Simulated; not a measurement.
Set up this calculation, as the native input.

- Task: single point
- Functional: PBEsol
- Potentials or basis: built-in PAW
- Cutoff: 420 eV (not typed: the program's choice for these potentials)
- k mesh: 9 × 9 × 9
- Occupations: fermi-dirac, width 0.05 eV
- Spin: no spin polarisation

LaSi2:

```
CELL_PARAMETERS angstrom
-2.14050 2.14050 6.87500
2.14050 -2.14050 6.87500
2.14050 2.14050 -6.87500
ATOMIC_POSITIONS crystal
La 0.75000 0.25000 0.50000
La 0.00000 0.00000 0.00000
Si 0.58400 0.58400 0.00000
Si 0.33400 0.83400 0.50000
Si 0.16600 0.66600 0.50000
Si 0.41600 0.41600 0.00000
```

One way to write it, as run:

input.yaml

```yaml
crystal:
  lattice:
    - [-2.1405, 2.1405, 6.875]
    - [2.1405, -2.1405, 6.875]
    - [2.1405, 2.1405, -6.875]
  atoms:
    - { symbol: La, position: [0.75, 0.25, 0.5] }
    - { symbol: La, position: [0.0, 0.0, 0.0] }
    - { symbol: Si, position: [0.584, 0.584, 0.0] }
    - { symbol: Si, position: [0.334, 0.834, 0.5] }
    - { symbol: Si, position: [0.166, 0.666, 0.5] }
    - { symbol: Si, position: [0.416, 0.416, 0.0] }
hamiltonian:
  xc: pbesol
  pseudopotentials: { kind: paw }
kpoints:
  mp_grid: { grid: [9, 9, 9] }
scf:
  occupations: { method: fermi_dirac, width: 0.05 }
output:
  forces: true
  stress: true
  eigenvalues: true
```

Potentials or basis: built-in PAW.

Launch:

```console
$ dft run input.yaml --threads 2 --pin off --max-ram 5632MiB --backend cpu --events-out ev --progress --plain --runs-dir out
```

It gave:

```yaml
Pressure: 0.2 GPa
Largest_force: 0.287 eV/Å
Band_gap_on_the_k_mesh: none (metal or under the smearing width)
```

Caveat: the PAW data sets come from PBE, with cores solved anew for the run's functional, which leaves a small shift of forces and pressure.

Run time: 9.9 s on 2 threads of Arm Neoverse V2, on a shared host, peak memory 0.51 GiB.
